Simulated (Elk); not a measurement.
VIr: levels along high-symmetry lines

```
V Ir
1.0
     2.76974    0.00000    0.00000
     0.00000    2.76974    0.00000
     0.00000    0.00000    3.65100
V Ir
1 1
Cartesian
  1.3849 1.3849 1.8255
  0.0000 0.0000 0.0000
```

Atom numbers follow the list: V1, Ir2.

The cell comes from COD entry 1537698, which wasn't checked; take it as a given geometry.

Spin–orbit coupling is left out, though it moves levels of the heavy atoms by tenths of an eV or more.

Theory: Elk 11.2.3 with local patches, DFT, PBE, all-electron APW+lo, Dirac cores, scalar-relativistic bands.

Sampling and basis: a Γ-centred 10×10×8 k mesh, Fermi–Dirac smearing of 0.0816 eV, R·Kmax = 8 on the mean sphere radius, lmax = 10, spin-polarised from start moments V1 up (the moments died away, and the run ended non-magnetic); no run of a second program bears this one out, and levels, gaps and moments can depend on Elk's basis and start.

Points in fractions of the reciprocal vectors of this cell: Γ (0, 0, 0), X (0, 0.5, 0), M (0.5, 0.5, 0), Z (0, 0, 0.5), R (0, 0.5, 0.5), A (0.5, 0.5, 0.5). The path joins them by straight lines in the order Γ–X–M–Γ–Z–R–A–Z–X; legs that retrace an earlier one aren't tabulated. Energies are in eV from the Fermi level.

Metal or insulator at this level of theory?

No gap opens: metallic or semimetallic.

Tabulate bands 18 to 24, counted from the lowest band of the run, along the path.


```tsv
k (1/Å)	point	band 18	band 19	band 20	band 21	band 22	band 23	band 24
0.00	Γ	-2.10	-2.10	-0.51	-0.24	1.19	2.39	2.75
0.23		-2.28	-2.01	-0.43	-0.40	1.16	1.57	2.16
0.45		-2.74	-1.75	-0.83	-0.33	0.35	1.20	1.61
0.68		-3.28	-1.37	-1.33	-0.52	-0.52	1.07	1.61
0.91		-3.31	-1.71	-1.03	-0.95	-0.93	0.70	1.42
1.13	X	-3.18	-1.85	-1.21	-1.15	-0.74	0.56	1.19
1.42		-3.83	-2.52	-1.75	-0.07	0.56	0.78	1.45
1.70		-3.81	-2.75	-0.65	1.24	1.28	1.82	2.06
1.98		-4.66	-0.38	0.94	1.77	2.11	2.66	2.68
2.27	M	-4.95	1.76	1.97	2.26	2.26	2.40	2.76
2.54		-4.71	-0.01	0.90	1.80	2.13	2.22	2.49
2.80		-4.03	-1.88	-1.14	1.05	1.40	1.46	1.93
3.07		-3.43	-3.00	-2.02	0.45	0.63	0.73	1.59
3.34		-2.96	-2.08	-1.30	0.00	0.12	1.14	1.41
3.61		-2.34	-2.00	-0.50	-0.38	1.17	1.26	2.05
3.87	Γ	-2.10	-2.10	-0.51	-0.24	1.19	2.39	2.75
4.09		-2.02	-2.02	-0.67	-0.19	1.03	2.33	2.45
4.30		-1.79	-1.79	-1.05	-0.06	0.42	1.52	1.78
4.52		-1.48	-1.48	-1.45	-0.91	0.09	0.77	1.09
4.73	Z	-1.68	-1.63	-1.31	-1.31	0.16	0.56	0.77
5.02		-2.15	-1.85	-1.46	-0.84	-0.68	1.06	1.07
5.30		-2.11	-1.80	-1.79	-1.70	-0.45	1.66	1.92
5.58		-2.23	-2.08	-1.51	-0.70	-0.07	1.99	2.40
5.87	R	-2.24	-2.20	-0.24	0.14	0.32	1.65	2.39
6.09		-2.40	-2.11	-0.30	-0.17	-0.08	1.62	2.37
6.32		-2.89	-1.75	-1.21	-0.69	0.37	1.55	2.33
6.55		-3.39	-1.91	-1.21	-1.15	0.91	1.46	2.35
6.77		-2.34	-2.16	-1.47	-0.78	1.20	1.57	2.59
7.00	A	-2.49	-1.58	-1.58	-0.78	1.23	1.77	2.76
7.27		-2.30	-2.06	-1.80	-0.73	1.20	1.45	2.49
7.54		-2.98	-2.47	-1.88	-1.12	0.98	1.00	1.81
7.80		-3.35	-3.17	-1.61	-1.52	0.73	0.80	0.99
8.07		-2.84	-2.32	-1.67	-1.33	0.15	0.76	0.85
8.34		-2.21	-1.85	-1.55	-0.67	-0.55	0.76	0.87
8.61	Z	-1.68	-1.63	-1.31	-1.31	0.16	0.56	0.77
8.89		-2.15	-1.51	-1.31	-0.90	-0.37	0.69	1.26
9.18		-2.81	-1.84	-0.87	-0.76	-0.47	0.87	1.32
9.46		-3.12	-1.90	-1.19	-0.69	-0.40	1.10	1.42
9.74		-2.91	-1.84	-1.09	-0.97	-0.85	0.83	1.62
10.03	X	-3.18	-1.85	-1.21	-1.15	-0.74	0.56	1.19
```

Cost: the Elk run behind this (2 atoms in its input) needed 16 min (wall time) on one thread (processor not recorded).
